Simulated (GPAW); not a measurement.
The system is EuO.

```xyz
2
Lattice="3.6373 0.0000 0.0000 1.8186 3.1500 0.0000 1.8186 1.0500 2.9698" Properties=species:S:1:pos:R:3 pbc="T T T"
Eu    0.0000    0.0000    0.0000
O     3.6373    2.1000    1.4849
```

Base run:

* Program: GPAW 26.7.0
* Functional: PBE
* Potentials or basis: GPAW PAW data sets (gpaw-data 1.2.1)
* Cutoff: 800 eV
* Basis: pw
* k mesh: 6 × 6 × 6
* Occupations: fermi-dirac, width 0.05 eV
* Spin: collinear spin, ferromagnetic start
* Starting moments: [7.0, 0.0] μB
* Hubbard terms: Eu f U = 6 eV

Its results: band gap on the k mesh 0.16 eV, indirect (least direct gap 0.33 eV); pressure 2.3 GPa; net moment 7.00 μB per cell; site moments Eu +6.78; O -0.06 μB.

The run is repeated on the same cell with these changes: k mesh from 6 × 6 × 6 to 9 × 9 × 9; hubbard terms from Eu f U = 6 eV to none. What comes out?

Band gap on the k mesh none (metal or under the smearing width); pressure -3.8 GPa; net moment 6.98 μB per cell; site moments Eu +6.59; O -0.07 μB.

Several settings changed at once, so the effect can't be laid on one alone.

Caveats: one-centre terms of the f shell are cut off; spin-orbit coupling is left out, which moves the levels of the heavy elements; a cell with one magnetic atom can't hold antiferromagnetic order, which such compounds often take; without U or exact exchange the f levels are misplaced, which can close gaps and shift moments and volumes (some runs).

Wall time of the runs with 2 atoms in the input: PBE+U band structure, 2.1 min on one thread of Arm Neoverse V2; PBE single point, 2.7 min on one thread of Arm Neoverse N1. Each time covers all that its run computed. The hosts were shared with other jobs, which can slow a run.
